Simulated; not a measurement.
Could GaAs exist in this structure?

Plane-wave DFT with scalar-relativistic PAW potentials. The crystal relaxes under PBE to P6_3mc with a = 4.049 Å, c = 6.673 Å, 23.69 Å³/atom. No spin polarisation.

```xyz
4
Lattice="4.0492 0.0000 0.0000 -2.0246 3.5067 0.0000 0.0000 0.0000 6.6730" Properties=species:S:1:pos:R:3 pbc="T T T"
Ga    0.0000    2.3378    6.6724
Ga    2.0246    1.1689    3.3359
As    0.0000    2.3378    2.4963
As    2.0246    1.1689    5.8328
```

Q: Test it against the elements, against displacements at the zone centre and against strain.

A:
- Energy over the elements: -0.340 eV/atom (PBE, standard states in the same functional, gases uncorrected)
- Optical modes at Γ: all 9 real, 56 to 253 cm⁻¹ (PBE, without the LO-TO term)
- Least eigenvalue of the elastic tensor: 33 GPa (PBE)

It passes all three tests. So it is a local minimum against everything tried and bound against the elements. Modes at other wave vectors, other structures and decomposition into other compounds weren't tested here.

This wurtzite form isn't the usual stable structure of the compound.

Run times: 5 timed runs behind this took 16 s to 17 min of wall time each (median 1.7 min), on one thread of Arm Neoverse V1 (where recorded). For example: PBE cell relaxation, 1.7 min; PBE elastic-constant run, 17 min. Each time covers all that its run computed. Some hosts were shared with other jobs. The program was a development build.
